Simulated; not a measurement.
# Antisite pairs in Ni2Ge

Level of theory: DFT PBE, scalar-relativistic, plane waves, PAW.

Plane waves to 420 eV, a k mesh through Γ of 5×5×5 on the computed 24-atom cell and Gaussian smearing (0.10 eV); no spin polarisation.

The ordered crystal (Pnma, 11.99 Å³/atom, no gap on the mesh), relaxed at this level:

```xyz
12
Lattice="5.1563 0.0000 0.0000 0.0000 3.8351 0.0000 0.0000 0.0000 7.2750" Properties=species:S:1:pos:R:3 pbc="T T T"
Ni    0.8814    2.8763    3.1985
Ni    4.2749    0.9588    4.0765
Ni    3.4595    2.8763    0.4390
Ni    1.6968    0.9588    6.8360
Ni    2.8028    2.8763    5.1452
Ni    2.3534    0.9588    2.1297
Ni    0.2247    2.8763    5.7672
Ni    4.9316    0.9588    1.5078
Ge    1.0926    2.8763    0.8244
Ge    4.0637    0.9588    6.4506
Ge    3.6707    2.8763    2.8131
Ge    1.4856    0.9588    4.4619
```

The crystal stands on its own mesh of 8×10×6. The changed cells were relaxed on coarser meshes and computed once more on meshes like the one named, which can leave forces up to 0.25 eV/Å.

In a supercell of 24 atoms, with 8 Ge and 16 Ni sites, pairs of Ge and Ni were exchanged at random and each cell relaxed without symmetry:

```json
{"pairs": "1", "E − E(crystal) (eV a cell)": "1.81", "per pair (eV)": "1.81", "gap on mesh (eV)": "0.00"}
```

Task: Estimate the equilibrium share of Ni on Ge sites against temperature.

Result: For dilute pairs, mass action gives x_A x_B = exp(−ΔE/k_BT) for the shares of wrong atoms on the two sublattices. Equal numbers of wrong atoms make x on the Ge sites √(16/8) exp(−ΔE/2k_BT). With ΔE = 1.81 eV from the most dilute cell: 3e-8 at 600 K, 4e-5 at 1000 K, 1e-3 at 1500 K. One per cent is reached near 2120 K, if the crystal still stands there. One draw in a small cell holds the two wrong atoms close to each other and to their images, while the law wants them far apart, so ΔE is uncertain by tenths of an eV, in stiff covalent crystals by an eV or more; vibrations are left out. An element here has more than one kind of site, and the cost depends on the sites drawn.

Cost: 4 runs of about 64 core-minutes in all (earlier runs that led there not counted), on Arm Neoverse V2 (shared hosts).